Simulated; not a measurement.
## How much do the gradients of K2AlH2OF5 depend on the method?

Cell: a computed structure from the Materials Project (it need not be an observed phase).

Space group Cmcm (No. 63); a = 9.4244, b = 8.1060, c = 7.6090 Å.

```csv
site,Wyckoff,site symmetry,x,y,z
K,8g,..m,0.2895,0.7867,0.2500
Al,4a,2/m..,0.0000,0.0000,0.5000
H,8f,m..,0.5000,0.1080,0.1481
O,4c,m2m,0.5000,0.0329,0.2500
F13,4c,m2m,0.5000,0.4944,0.7500
F15,8e,2..,0.8090,0.0000,0.0000
F19,8f,m..,0.5000,0.2759,0.0023
```

One atom of each set is listed; the run and its k-mesh use a cell of 22 atoms with edges of 6.22, 6.22, 7.61 Å.

First run. Level of theory: DFT, PBE, plane waves and PAW, scalar-relativistic, 420 eV cutoff, Γ-centred 4×4×3 k-points, Fermi–Dirac smearing 0.02 eV.

```
site  V_zz (10²¹ V/m²)     η
   K             -0.44  0.95
  Al              2.76  0.29
   H              3.46  0.11
   O            -13.29  0.87
 F13             11.06  0.01
 F15              6.08  0.09
 F19              6.97  0.16
```

Second run. The same atoms and settings, except that the functional is r2SCAN and the cutoff is 500 eV.

(1) What does the second run give?

Results:

(1) 

```tsv
site	V_zz	η	change of V_zz
K	0.45	0.88	–
Al	2.70	0.28	-0.06
H	3.37	0.12	-0.09
O	-13.64	0.87	-0.35
F13	10.93	0.01	-0.13
F15	6.04	0.11	-0.04
F19	6.79	0.15	-0.18
```

The largest change of V_zz along a kept axis is on O, from -13.29 to -13.64. In per cent, |V_zz| changes by -2 on Al, -3 on H, +3 on O, -3 to -1 on F (all sites that start above 0.5). On K the largest principal value lies along another axis in the second run, so the two V_zz can't be compared directly.

The lattice is static: at room temperature water may turn and average the couplings of its hydrogen.
For the second run: The largest force is 0.6 eV/Å, so the atoms aren't at the calculated equilibrium and relaxing them would move these values. With these PAW files V_zz is typically within 2 to 3 % of all-electron values, but misses above 10 % occur on Al.

Timing: of two timed runs behind this (inputs of 22 atoms), the shorter needed 27 s of wall time and the longer 51 s, on one thread of Intel Xeon Platinum 8375C (Ice Lake). Launch command: `dft run input.yaml --threads 1 --pin off --max-ram 2560MiB --backend cpu --events-out ev --progress --plain --runs-dir out`. The hosts were shared with other jobs. The program was a development build.
